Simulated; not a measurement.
The system is Bi2Pd (Urvantsevite).

```
Bi Pd
1.0
    -1.68100    1.68100    6.49150
     1.68100   -1.68100    6.49150
     1.68100    1.68100   -6.49150
Bi Pd
2 1
Direct
  0.63700 0.63700 0.00000
  0.36300 0.36300 0.00000
  0.00000 0.00000 0.00000
```

| Quantity | Value |
| --- | --- |
| Program | unnamed code |
| Task | relaxation of cell and atoms |
| Functional | RPBE |
| Dispersion | D4 |
| Potentials or basis | built-in PAW |
| Cutoff | 420 eV (not typed: the program's choice for these potentials) |
| k mesh | 11 × 11 × 11 |
| Occupations | fermi-dirac, width 0.05 eV |
| Spin | no spin polarisation |

At the start: volume 24.46 Å³/atom.

Q: Where does the relaxation end?

A: It ends after 5 steps and the volume is 23.95 Å³/atom (-2.1 %); space group I4/mmm (No. 139, to 0.05 Å).

The path:
```csv
step,energy change (eV),largest force (eV/Å),volume (Å³)
1,0.0000,0.1906,73.37
2,-0.0134,0.0305,72.22
3,-0.0146,0.0004,71.84
4,-0.0147,0.0073,71.86
5,-0.0142,0.0071,71.86
```

Final structure:
```
Bi Pd
1.0
    -1.68162    1.68162    6.35313
     1.68162   -1.68162    6.35313
     1.68162    1.68162   -6.35313
Bi Pd
2 1
Direct
  0.64039 0.64039 0.00000
  0.35961 0.35961 0.00000
  0.00000 0.00000 0.00000
```

Caveat: the plane-wave basis is chosen anew once the cell has moved, so the energies of steps on either side of that aren't comparable; the PAW data sets come from PBE, with cores solved anew for the run's functional, which leaves a small shift of forces and pressure.

Time and hardware: the RPBE+D4 cell relaxation behind this (3 atoms in its input) took 25 s (wall time) on 2 threads of Intel Xeon Platinum 8488C (Sapphire Rapids), with a peak memory of 0.57 GiB. The command was `dft run input.yaml --threads 2 --pin off --max-ram 5632MiB --backend cpu --events-out ev --progress --plain --runs-dir out`. The host was shared, so the time is rough. The program was a development build.
